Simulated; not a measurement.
Input of a run:

The input input.yaml:

```yaml
crystal:
  lattice:
    - [4.155481, 0.0, 0.0]
    - [0.0, 4.155481, 0.0]
    - [0.0, 0.0, 4.155481]
  atoms:
    - { symbol: Pb, position: [-0.0103, -0.001281, -0.006836] }
    - { symbol: Hf, position: [0.509782, 0.500982, 0.498121] }
    - { symbol: O, position: [0.504942, 0.502923, -0.004028] }
    - { symbol: O, position: [0.506958, -0.000895, 0.493938] }
    - { symbol: O, position: [-0.00535, 0.508706, 0.500836] }
kpoints:
  mp_grid: { grid: [7, 7, 7] }
scf:
  occupations: { method: fermi_dirac, width: 0.05 }
hamiltonian:
  xc: pbesol
  pseudopotentials: { kind: all_electron, lapw: { basis_error: 0.001 } }
output:
  forces: true
  stress: true
  eigenvalues: true
  populations: true
```

Potentials or basis: all-electron LAPW, scalar-relativistic.

The run is started by

```bash
$ dft run input.yaml --threads 4 --pin off --max-ram 12288MiB --backend cpu --events-out ev --progress --plain --runs-dir out
```

(1) What does it give for the Loewdin charges?

(2) Predict the pressure.

(3) What does it give for the band gap on the k mesh?

## Answers

(1) Pb +0.98; Hf +1.25; O -0.69 e.

(2) -4.0 GPa.

(3) 2.62 eV, indirect (least direct gap 2.73 eV).

Caveat: spin-orbit coupling is left out, which as a rule narrows the gap of such compounds by several tenths of an eV; an odd mesh through Γ misses points on the zone boundary, where band edges often lie.

The PBEsol single point behind this (5 atoms in its input) took 4.3 min on 4 threads of Arm Neoverse V2, with a peak memory of 2.3 GiB. The host was shared, and the program was a development build.
